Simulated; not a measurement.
The system is ScGa3.

```xyz
4
Lattice="4.0950 0.0000 0.0000 0.0000 4.0950 0.0000 0.0000 0.0000 4.0950" Properties=species:S:1:pos:R:3 pbc="T T T"
Ga    2.0475    2.0475    0.0000
Ga    2.0475    0.0000    2.0475
Ga    0.0000    2.0475    2.0475
Sc    0.0000    0.0000    0.0000
```

Base run:

```yaml
Program: an electronic-structure code
Functional: revPBE
Potentials_or_basis: built-in PAW
Cutoff: "420 eV (not typed: the program's choice for these potentials)"
k_mesh: 7 × 7 × 7
Occupations: fermi-dirac, width 0.05 eV
Spin: no spin polarisation
```

Its results: band gap on the k mesh none (metal or under the smearing width); pressure 3.2 GPa.

**Question.** After a change of settings the same cell gave: band gap on the k mesh none (metal or under the smearing width); pressure -1.3 GPa. Which change was it?
A. functional from revPBE to BLYP
B. functional from revPBE to r2SCAN; cutoff from 420 eV (not typed: the program's choice for these potentials) to 500 eV (not typed: the program's choice for these potentials)
C. functional from revPBE to RPBE
D. functional from revPBE to PBEsol

**Answer.** B.

Caveats: the PAW data sets come from PBE, with cores solved anew for the run's functional, which leaves a small shift of forces and pressure.

Runs at the PBE level aren't shown here.

Wall times with 4 atoms in the input: BLYP band structure, 1.8 s; RPBE band structure, 1.8 s; PBEsol band structure, 1.9 s; revPBE band structure, 2.5 s; r2SCAN band structure, 22 s. They ran on 2 threads of Intel Xeon 6975P-C (Granite Rapids) or Intel Xeon at 2.5 GHz (Skylake/Cascade Lake). Each time covers all that its run computed. The hosts were shared, so the times are rough. The program was a development build.
